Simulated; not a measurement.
Crystal: MgTe.

```xyz
2
Lattice="0.0000 2.9724 2.9724 2.9724 0.0000 2.9724 2.9724 2.9724 0.0000" Properties=species:S:1:pos:R:3 pbc="T T T"
Te    2.9724    2.9724    2.9724
Mg    0.0000    0.0000    0.0000
```

The cell comes from a database or a generator and needn't be the stable form of this composition.

Base run:

```yaml
Program: an electronic-structure code
Functional: LDA
Potentials_or_basis: built-in PAW
Cutoff: "420 eV (not typed: the program's choice for these potentials)"
k_mesh: 8 × 8 × 8
Occupations: fermi-dirac, width 0.05 eV
Spin: no spin polarisation
```

Its results: band gap on the k mesh 0.36 eV, indirect (least direct gap 2.01 eV); pressure -2.4 GPa.

Task: The run is repeated on the same cell with these changes: functional from LDA to PBEsol. What comes out?

Result: Band gap on the k mesh 0.44 eV, indirect (least direct gap 2.12 eV); pressure -0.9 GPa.

PBEsol binds less tightly than LDA, so the same cell stands under more pressure.

Caveats: spin-orbit coupling is left out, which moves the levels of the heavy elements; the PAW data sets come from PBE, with cores solved anew for the run's functional, which leaves a small shift of forces and pressure.

Wall times with 2 atoms in the input: PBEsol band structure, 0.88 s; LDA band structure, 1.1 s. They ran on 2 threads of AMD EPYC 9R45 (Zen 5). Each time covers all that its run computed. The hosts were shared with other jobs. The program was a development build.
